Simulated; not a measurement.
# YRh: one contact scaled

An exercise on one series of results from a longer session: the logs are not shown, and one member is left open.

Program: an electronic-structure code. Level of theory: DFT PBE, with the methods named in each step. These are calculated values, not measurements.

## Starting point

It takes space group Pm-3m (No. 221, cubic). Conventional cell: a = 3.407 Å, b = 3.407 Å, c = 3.407 Å, α = 90.00°, β = 90.00°, γ = 90.00°. Y (site symmetry m-3m) is surrounded by 8 Rh at 2.95 Å. Rh (site symmetry m-3m) has 8 Y at 2.95 Å as nearest neighbours.

Coordinates:

```cif
data_structure
_symmetry_space_group_name_H-M 'P 1'
_symmetry_Int_Tables_number 1
_cell_length_a 3.4070
_cell_length_b 3.4070
_cell_length_c 3.4070
_cell_angle_alpha 90.000
_cell_angle_beta 90.000
_cell_angle_gamma 90.000
_cell_volume 39.55
loop_
_atom_site_label
_atom_site_type_symbol
_atom_site_fract_x
_atom_site_fract_y
_atom_site_fract_z
_atom_site_occupancy
Y1 Y 0.50000 0.50000 0.50000 1
Rh1 Rh 0.00000 0.00000 0.00000 1
```

Atoms are numbered in the order of the input: Y1, Rh2.

Set-up of the first run:

The input, input.yaml:

```yaml
crystal:
  lattice:
    - [3.407, 0.0, 0.0]
    - [0.0, 3.407, 0.0]
    - [0.0, 0.0, 3.407]
  atoms:
    - { symbol: "Y", position: [0.5, 0.5, 0.5] }
    - { symbol: Rh, position: [0.0, 0.0, 0.0] }
kpoints:
  mp_grid: { grid: [9, 9, 9] }
scf:
  occupations: { method: fermi_dirac, width: 0.05 }
hamiltonian:
  xc: pbe
  pseudopotentials: { kind: all_electron, lapw: { basis_error: 0.001 } }
output:
  forces: true
  stress: true
  eigenvalues: true
  populations: true
```

On the command line:

```
> dft run input.yaml --threads 1 --pin off --max-ram 2048MiB --backend cpu --events-out ev --progress --plain --runs-dir out
```

Steps of the session up to this table: The bond as given, LAPW; Shortest bond scaled by 1, norm-conserving; Shortest bond scaled by 1.1, LAPW; Shortest bond scaled by 1.1, crystal datasets; Shortest bond scaled by 0.94, LAPW; Shortest bond scaled by 0.7, LAPW; Shortest bond scaled by 0.64, LAPW; Shortest bond scaled by 0.64, crystal datasets.

One of the session's tables, all rows but one given; the rest of the session is left out.

| method | length (Å) | force along the bond (eV/Å) | pressure (GPa) | largest force (eV/Å) |
| --- | --- | --- | --- | --- |
| LAPW | 1.888 | 15.113 | 51.90 | 15.113 |
| LAPW | 2.065 | 7.844 | 30.77 | 7.844 |
| LAPW | 2.774 | 0.685 | 3.50 | 0.685 |
| LAPW | 2.951 | 0.000 | 2.65 | 0.000 |
| LAPW | 3.246 | -1.245 | 5.10 | 1.245 |
| PAW | 1.888 | 15.189 | 52.09 | 15.189 |
| PAW | 2.065 | 7.853 | 30.79 | 7.853 |
| PAW | 2.774 | 0.685 | 3.51 | 0.685 |
| PAW | 2.951 | 0.000 | 2.65 | 0.000 |
| PAW | 3.246 | -1.246 | 5.11 | 1.246 |
| PAW (source dft) | 1.888 | 15.160 | 52.01 | 15.160 |
| crystal datasets | 1.888 | 15.114 | 51.90 | 15.114 |
| crystal datasets | 3.246 | ? | ? | ? |
| norm-conserving | 2.951 | 0.000 | 2.67 | 0.000 |

**Question.** Estimate the row for crystal datasets, 3.246.

**Answer.** force along the bond (eV/Å): -1.246; pressure (GPa): 5.10; largest force (eV/Å): 1.246.

Caveats from the session: Warnings in the runs' records: gradients without spin orbit, crystal datasets made.

Cost: 14 timed runs behind this (inputs of 2 atoms) took 1.4 to 37 s of wall time each (median 3.5 s), on one thread of AMD EPYC 9R45 (Zen 5). The hosts were shared, and the program was a development build.
